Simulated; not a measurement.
The cell is COD entry 1510283, as deposited and not checked against the literature; nothing was relaxed.

An input for RbTeAu and the output that it gave: DFT, PBE, all-electron LAPW, scalar-relativistic.

Command: `dft run input.yaml --threads 2 --pin off --max-ram 6144MiB --backend cpu --events-out ev --progress --plain --runs-dir out` The run took 6.6 min on 2 threads of Arm Neoverse V1, on a shared host.

```yaml
crystal:
  lattice:
    - [5.936, 0.0, 0.0]
    - [0.0, 5.078, 0.0]
    - [0.0, 0.0, 7.205]
  atoms:
    - { symbol: Rb, position: [0.25, 0.5, 0.7073] }
    - { symbol: Rb, position: [0.75, 0.5, 0.2927] }
    - { symbol: Te, position: [0.25, 0.0, 0.2965] }
    - { symbol: Te, position: [0.75, 0.0, 0.7035] }
    - { symbol: Au, position: [0.0, 0.0, 0.0] }
    - { symbol: Au, position: [0.5, 0.0, 0.0] }
kpoints:
  mp_grid: { grid: [5, 6, 4] }
  band_path:
    path:
      - [0.0, 0.0, 0.0]
      - [0.5, 0.0, 0.0]
      - [0.5, 0.5, 0.0]
      - [0.0, 0.5, 0.0]
      - [0.0, 0.0, 0.0]
      - [0.0, 0.0, 0.5]
      - [0.5, 0.0, 0.5]
      - [0.5, 0.5, 0.5]
      - [0.0, 0.5, 0.5]
    npoints: 14
scf:
  occupations: { method: fermi_dirac, width: 0.08 }
hamiltonian:
  xc: pbe
  pseudopotentials: { kind: all_electron, lapw: { basis_error: 0.001 } }
output:
  forces: true
  stress: true
  eigenvalues: true
  populations: true
  dos: { projected: true, de: 0.2, e_range: [-14, 8] }
```

Output:

```
Rb: projections on atomic orbitals take those of the free atom 1s2 2s2 2p6 3s2 3p6 3d10 4s2 4p6 5s1, of charge +0.00 (hamiltonian.pseudopotentials.projection_atoms)
Te: projections on atomic orbitals take those of the free atom 1s2 2s2 2p6 3s2 3p6 3d10 4s2 4p6 4d10 5s2 5p4, of charge +0.00 (hamiltonian.pseudopotentials.projection_atoms)
Au: projections on atomic orbitals take those of the free atom 1s2 2s2 2p6 3s2 3p6 3d10 4s2 4p6 4d10 4f14 5s2 5p6 5d10 6s1, of charge +0.00 (hamiltonian.pseudopotentials.projection_atoms)
LAPW: plane waves up to 9.000 Å⁻¹, error target 1.0e-3 eV per atom; small_component_spin mean_spin; Rb in spheres of 1.312 Å, 27 of its electrons in bands, Dirac shells []; Te in spheres of 1.289 Å, 24 of its electrons in bands, Dirac shells []; Au in spheres of 1.312 Å, 43 of its electrons in bands, Dirac shells []
Engine: dft
Pseudopotentials: kind: all_electron
Pseudopotential: Rb, LAPW, valence charge 27, Koelling and Harmon's equation, gaussian nucleus
Pseudopotential: Te, LAPW, valence charge 24, Koelling and Harmon's equation, gaussian nucleus
Pseudopotential: Au, LAPW, valence charge 43, Koelling and Harmon's equation, gaussian nucleus
Functional definition: PBE
  parameter kappa = 0.804
  parameter beta = 0.06672455060314922
  exchange = pbe_x(kappa = kappa, mu = beta*pi^2/3)
  correlation = pbe_c(beta = beta)
Crystal: 6 atoms, lattice volume = 217.180 Å³
Basis set: ecut = 308.6040540319663 eV, 2703 PW (Γ), exchange–correlation at level 2
Bands: 113, of which v1, the nominal top of the filled ones, is band 94 counted from 1 (93 counted from 0)
Symmetry: 8 space group operations
Space group: Pmma (ITA 51), of the structure as read, at distance tolerance 6.0e-5 Å
k-points: 36 of 120
Non-local potential: Rb, projectors of the file, none
Non-local potential: Te, projectors of the file, none
Non-local potential: Au, projectors of the file, none
Initial density: superposition of atomic densities (chi_scale 0.1, normalization cell, long waves kept (reshape's long-wave potential 0.18 eV rms))
Initial wavefunctions: plane waves of lowest kinetic energy (no species holds an atomic orbital)
Functional: x = pbe(κ = 0.804, μ = 0.2195149727645171), c = pbe(β = 0.06672455060314922)
iter 1 solved again at ethr=7.89e-4 eV; its pass at ethr=1.00e-1 eV (dr2=1.48e0 eV) is discarded
SCF iter   1: F=—  HF=-1566468.565670 eV  |F-HF|=—  |Δ(HF+E_count)|=         —  Δρ=1.83e-2  dr2=1.49e0  ethr=7.89e-4  ⟨swp⟩=2.9  Hψ=24472  notcnv=0
preconditioner: auto → Resta (q_TF=auto, 2.663 Å⁻¹)  ε∞=3.4  [insulator: Δε(μ)=0.673 eV  Ē_g=11.250 eV  σ=0.080 eV  W_gap=0.96  n_scr=70 (ndim 8)  ℏωp=17.5 eV  f_vac=0.316  D(μ)=0.02/eV (n_scr^D=0)  ε∞_Penn≈3.4]
SCF iter   2: F=—  HF=-1566467.998471 eV  |F-HF|=—  |Δ(HF+E_count)|=   5.67e-1  Δρ=7.42e-3  dr2=4.54e-1  ethr=7.89e-4  ⟨swp⟩=3.0  Hψ=12264  notcnv=0
SCF iter   3: F=—  HF=-1566467.815435 eV  |F-HF|=—  |Δ(HF+E_count)|=   1.83e-1  Δρ=5.51e-3  dr2=1.75e-1  ethr=2.42e-4  ⟨swp⟩=2.0  Hψ=11914  notcnv=0
iter 4 solved again at ethr=7.72e-6 eV; its pass at ethr=9.30e-5 eV (dr2=1.45e-2 eV) is discarded
SCF iter   4: F=—  HF=-1566467.795661 eV  |F-HF|=—  |Δ(HF+E_count)|=         —  Δρ=1.61e-3  dr2=1.45e-2  ethr=7.72e-6  ⟨swp⟩=2.0  Hψ=20499  notcnv=0
the basis was enlarged: its passes take 893.2 KiB over the memory plan, 2 of 2 planned eigensolver slots
SCF iter   5: F=—  HF=-1566467.793554 eV  |F-HF|=—  |Δ(HF+E_count)|=   2.11e-3  Δρ=7.33e-4  dr2=1.86e-3  ethr=7.71e-6  ⟨swp⟩=3.0  Hψ=11674  notcnv=0
SCF iter   6: F=—  HF=-1566467.795027 eV  |F-HF|=—  |Δ(HF+E_count)|=   1.47e-3  Δρ=2.19e-4  dr2=1.91e-4  ethr=9.89e-7  ⟨swp⟩=3.0  Hψ=11911  notcnv=0
SCF iter   7: F=—  HF=-1566467.795263 eV  |F-HF|=—  |Δ(HF+E_count)|=   2.36e-4  Δρ=8.37e-5  dr2=3.10e-5  ethr=1.02e-7  ⟨swp⟩=3.0  Hψ=12054  notcnv=0
SCF iter   8: F=—  HF=-1566467.795289 eV  |F-HF|=—  |Δ(HF+E_count)|=   2.59e-5  Δρ=2.45e-5  dr2=2.57e-6  ethr=1.65e-8  ⟨swp⟩=3.0  Hψ=12018  notcnv=0
SCF iter   9: F=—  HF=-1566467.795292 eV  |F-HF|=—  |Δ(HF+E_count)|=   3.05e-6  Δρ=1.00e-5  dr2=6.02e-7  ethr=1.37e-9  ⟨swp⟩=3.0  Hψ=12200  notcnv=0
SCF iter  10: F=-1566467.795293 eV  HF=-1566467.795293 eV  |F-HF|=6.29e-9  |Δ(HF+E_count)|=   7.82e-7  Δρ=4.48e-6  dr2=8.98e-8  ethr=3.20e-10  ⟨swp⟩=3.0  Hψ=12036  notcnv=0
SCF 1 converged in 10 iterations: F = -1566467.795293 eV  dr2 = 8.98e-8
NSCF: frozen V_eff on 113 k-points
SCF converged after 10 iterations
Free energy (F): -1566467.795293 eV
Harris-Foulkes:  -1566467.795293 eV  (|F-HF|=6.29e-9)
Internal energy: -1566467.795179 eV  (E = F + TS)
E sigma→0 (E₀):  -1566467.795236 eV
Entropy (-TS):   -0.000114 eV (-0.019 meV/atom)
Fermi energy:    9.362127 eV
--- Per-component energies (eV) ---
  E_band       = -16902.880191
  E_kinetic    = 1736368.309744
  E_xc         = -34903.397345
  E_electrostatic = -3267932.707579  (all electrons and nuclei)
  E_smearing   = -0.000114  (= −TS)
  E_closure    = 0.000000  (closes the sum)
  E_atoms      = -1566449.197671  (free atoms, spherical and without spin; not in F)
  Σ components = -1566467.795293   (vs F -1566467.795293, Δ=0.00e0)
  Basis errors (estimates in eV, not in F): energy 4.1e-4 per atom: plane waves 3.7e-4 (2.0e-4 summed), levels above the bands 8.2e-45, relativity 5.4e-8, radial functions 4.0e-5, core shells 2.9e-7; eigenvalues (radial functions only) 1.7e-5; not estimated: angular momenta, meshes, grids; target (lapw.basis_error) 1.0e-3; muffin-tin radii Rb 1.312 Å, Te 1.289 Å, Au 1.312 Å
--- Forces (eV/Å), atoms counted from 1 ---
  atom   1  Rb     0.00000000     0.00000000    -0.01536255
  atom   2  Rb     0.00000000     0.00000000     0.01536255
  atom   3  Te     0.00000000     0.00000000     0.55828888
  atom   4  Te     0.00000000     0.00000000    -0.55828888
  atom   5  Au     0.00000000    -0.00000000    -0.00000000
  atom   6  Au     0.00000000    -0.00000000     0.00000000
  max |Σ_I F_I| component: 7.89e-31 eV/Å
--- Stress (GPa, compression-positive) ---
        1.906640       0.000000       0.000000
        0.000000       1.060950       0.000000
        0.000000       0.000000       2.609521
  P = ⅓ Tr σ = 1.8590 GPa (18.590 kbar)
--- Band table (eV; the first three rows and the last of 36) ---
  k-point 0: bands = ["-313.4707", "-313.4707", "-313.4588", "-313.4588", "-313.4577", "-313.4577", "-313.4368", "-313.4368", "-313.4317", "-313.4317", "-284.0970", "-284.0970", "-210.9724", "-210.9724", "-210.9677", "-210.9677", "-210.9640", "-210.9640", "-149.9116", "-149.9116", "-100.0014", "-100.0014", "-99.9679", "-99.9679", "-99.8811", "-99.8811", "-96.1614", "-96.1588", "-90.1363", "-90.1363", "-90.1360", "-90.1360", "-90.1328", "-90.1328", "-90.1294", "-90.1294", "-90.1292", "-90.1292", "-69.2174", "-69.2173", "-69.2044", "-69.2044", "-69.2009", "-69.2007", "-69.1974", "-69.1974", "-69.1973", "-69.1973", "-69.1791", "-69.1788", "-69.1770", "-69.1769", "-47.8197", "-47.7831", "-47.5685", "-47.5138", "-47.5042", "-47.4974", "-27.3597", "-27.3527", "-27.3498", "-27.3485", "-27.2643", "-27.2643", "-27.2340", "-27.2339", "-27.2204", "-27.2182", "-18.1457", "-18.1296", "-2.5014", "-2.3481", "-2.3399", "-2.2495", "-2.2426", "-2.2146", "-2.1953", "-1.4259", "3.0707", "3.7763", "4.0935", "4.3781", "5.1314", "5.1599", "5.3346", "5.5854", "5.7619", "5.8164", "6.1383", "7.1471", "7.4627", "7.5245", "8.2090", "8.8994", "9.8007", "10.8148", "10.8243", "11.8700", "11.8995", "12.6115", "13.0054", "14.9218", "15.3226", "15.4461", "15.4590", "16.3220", "16.3382", "16.4649", "17.0317", "17.0675", "17.2594", "17.3525", "17.5212"]
  k-point 1: bands = ["-313.4707", "-313.4707", "-313.4588", "-313.4588", "-313.4577", "-313.4577", "-313.4368", "-313.4368", "-313.4317", "-313.4317", "-284.0970", "-284.0970", "-210.9724", "-210.9724", "-210.9677", "-210.9677", "-210.9640", "-210.9640", "-149.9116", "-149.9116", "-100.0014", "-100.0014", "-99.9679", "-99.9679", "-99.8811", "-99.8811", "-96.1614", "-96.1588", "-90.1363", "-90.1363", "-90.1360", "-90.1360", "-90.1328", "-90.1328", "-90.1294", "-90.1294", "-90.1292", "-90.1292", "-69.2174", "-69.2173", "-69.2044", "-69.2044", "-69.2009", "-69.2007", "-69.1974", "-69.1974", "-69.1973", "-69.1973", "-69.1791", "-69.1788", "-69.1770", "-69.1769", "-47.8197", "-47.7831", "-47.5685", "-47.5138", "-47.5042", "-47.4974", "-27.3591", "-27.3534", "-27.3500", "-27.3483", "-27.2645", "-27.2641", "-27.2341", "-27.2338", "-27.2201", "-27.2184", "-18.1451", "-18.1302", "-2.4846", "-2.3924", "-2.3304", "-2.2522", "-2.2117", "-2.2050", "-2.1465", "-1.5309", "3.1887", "3.8242", "4.1877", "4.3719", "5.1374", "5.1577", "5.3337", "5.5460", "5.7660", "5.8163", "6.1382", "6.6749", "7.0215", "7.5994", "8.4843", "8.6974", "10.0375", "11.3969", "11.5836", "12.1055", "12.3280", "12.7275", "13.1966", "13.7644", "14.6175", "14.7697", "14.9989", "15.4677", "15.8629", "16.3033", "16.4918", "16.6741", "17.6316", "17.8958", "18.1769"]
  k-point 2: bands = ["-313.4707", "-313.4707", "-313.4588", "-313.4588", "-313.4577", "-313.4577", "-313.4368", "-313.4368", "-313.4317", "-313.4317", "-284.0970", "-284.0970", "-210.9724", "-210.9724", "-210.9677", "-210.9677", "-210.9640", "-210.9640", "-149.9116", "-149.9116", "-100.0014", "-100.0014", "-99.9679", "-99.9679", "-99.8811", "-99.8811", "-96.1614", "-96.1588", "-90.1363", "-90.1363", "-90.1360", "-90.1360", "-90.1328", "-90.1328", "-90.1294", "-90.1294", "-90.1292", "-90.1292", "-69.2174", "-69.2173", "-69.2044", "-69.2044", "-69.2009", "-69.2007", "-69.1974", "-69.1974", "-69.1973", "-69.1973", "-69.1791", "-69.1788", "-69.1770", "-69.1769", "-47.8197", "-47.7831", "-47.5685", "-47.5138", "-47.5042", "-47.4974", "-27.3582", "-27.3543", "-27.3502", "-27.3481", "-27.2646", "-27.2641", "-27.2341", "-27.2338", "-27.2198", "-27.2187", "-18.1444", "-18.1308", "-2.4852", "-2.3942", "-2.3192", "-2.2545", "-2.2164", "-2.2091", "-2.0469", "-1.6631", "3.2955", "3.8760", "4.3396", "4.3656", "5.1435", "5.1664", "5.3329", "5.5271", "5.7715", "5.8163", "6.1382", "6.1729", "6.7207", "7.6972", "8.4917", "8.6138", "10.5017", "11.9495", "12.4608", "12.6130", "12.8726", "12.9047", "13.3573", "13.5655", "13.5752", "13.7998", "14.0939", "14.9877", "15.1207", "15.3531", "16.6349", "16.7702", "17.0848", "18.2732", "18.3095"]
  k-point 35: bands = ["-313.4707", "-313.4707", "-313.4588", "-313.4588", "-313.4577", "-313.4577", "-313.4368", "-313.4368", "-313.4317", "-313.4317", "-284.0970", "-284.0970", "-210.9724", "-210.9724", "-210.9677", "-210.9677", "-210.9640", "-210.9640", "-149.9116", "-149.9116", "-100.0014", "-100.0014", "-99.9679", "-99.9679", "-99.8811", "-99.8811", "-96.1605", "-96.1597", "-90.1363", "-90.1363", "-90.1360", "-90.1360", "-90.1328", "-90.1328", "-90.1294", "-90.1294", "-90.1292", "-90.1292", "-69.2174", "-69.2173", "-69.2044", "-69.2044", "-69.2008", "-69.2008", "-69.1974", "-69.1974", "-69.1974", "-69.1974", "-69.1790", "-69.1789", "-69.1769", "-69.1769", "-47.8059", "-47.7946", "-47.5509", "-47.5339", "-47.5019", "-47.4997", "-27.3570", "-27.3559", "-27.3492", "-27.3486", "-27.2644", "-27.2642", "-27.2340", "-27.2339", "-27.2193", "-27.2190", "-18.1381", "-18.1339", "-2.3737", "-2.3692", "-2.3671", "-2.3042", "-2.1939", "-2.1880", "-2.0239", "-1.7740", "3.8448", "3.8940", "4.4865", "4.6116", "4.9074", "4.9579", "5.1811", "5.3108", "5.5912", "5.6476", "5.8525", "6.0982", "7.5147", "7.7228", "7.8845", "8.0600", "10.6519", "10.7818", "10.8946", "10.9654", "13.5473", "13.9839", "14.5118", "14.5569", "15.3797", "15.4475", "15.9521", "16.0556", "16.0731", "16.0841", "16.6215", "17.0026", "17.0317", "17.0377", "18.1356"]
--- Löwdin populations: 6 sites ---
  site symbol       q [e]
     0     Rb     36.3338
     1     Rb     36.3338
     2     Te     52.6513
     3     Te     52.6513
     4     Au     78.8437
     5     Au     78.8437
  spilling = 0.001019 (of n_electrons = 336.000000)
```
